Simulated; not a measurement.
P:

```
CELL_PARAMETERS angstrom
1.64774 -5.46504 0.00000
1.64774 5.46504 0.00000
0.00000 0.00000 4.54364
ATOMIC_POSITIONS crystal
P 0.90414 0.09586 0.58882
P 0.09586 0.90414 0.41118
P 0.59586 0.40414 0.08882
P 0.40414 0.59586 0.91118
```

| Item | Value |
| --- | --- |
| Program | unnamed code |
| Task | relaxation of cell and atoms |
| Functional | revPBE |
| Dispersion | D4 |
| Potentials or basis | built-in PAW |
| Cutoff | 420 eV (not typed: the program's choice for these potentials) |
| k mesh | 8 × 8 × 6 |
| Occupations | fermi-dirac, width 0.05 eV |
| Spin | no spin polarisation |

At the start: volume 20.46 Å³/atom.

**Question.** How do energy, volume and symmetry change on relaxing?

**Answer.** It ends after 9 steps and the volume is 15.83 Å³/atom (-22.6 %); space group Cmce (No. 64, to 0.05 Å).

Step by step:
```
step  energy change (eV)  largest force (eV/Å)  volume (Å³)
   1              0.0000                0.4134        81.83
   2             -0.2019                0.1313        72.74
   3             -0.3108                0.1738        67.00
   4             -0.3519                0.1708        64.75
   5             -0.3670                0.0410        63.44
   6             -0.3681                0.0243        63.19
   7             -0.3682                0.0024        63.22
   8             -0.3681                0.0069        63.30
   9             -0.3674                0.0070        63.30
```

Final structure:
```xyz
4
Lattice="1.6729 -4.9627 0.0000 1.6729 4.9627 0.0000 0.0000 0.0000 3.8124" Properties=species:S:1:pos:R:3 pbc="T T T"
P     1.6729   -3.8617    2.1190
P     1.6729    3.8617    1.6934
P     1.6729   -1.1010    0.2128
P     1.6729    1.1010    3.5996
```

Caveat: the volume moved by over 15 %; the plane-wave basis is chosen anew once the cell has moved, so the energies of steps on either side of that aren't comparable; the PAW data sets come from PBE, with cores solved anew for the run's functional, which leaves a small shift of forces and pressure.

The revPBE+D4 cell relaxation behind this (4 atoms in its input) took 43 s of wall time on 2 threads of Intel Xeon at 2.5 GHz (Skylake/Cascade Lake), with a peak memory of 0.44 GiB. Launch command: `dft run input.yaml --threads 2 --pin off --max-ram 5632MiB --backend cpu --events-out ev --progress --plain --runs-dir out`. The host was shared, and the program was a development build.
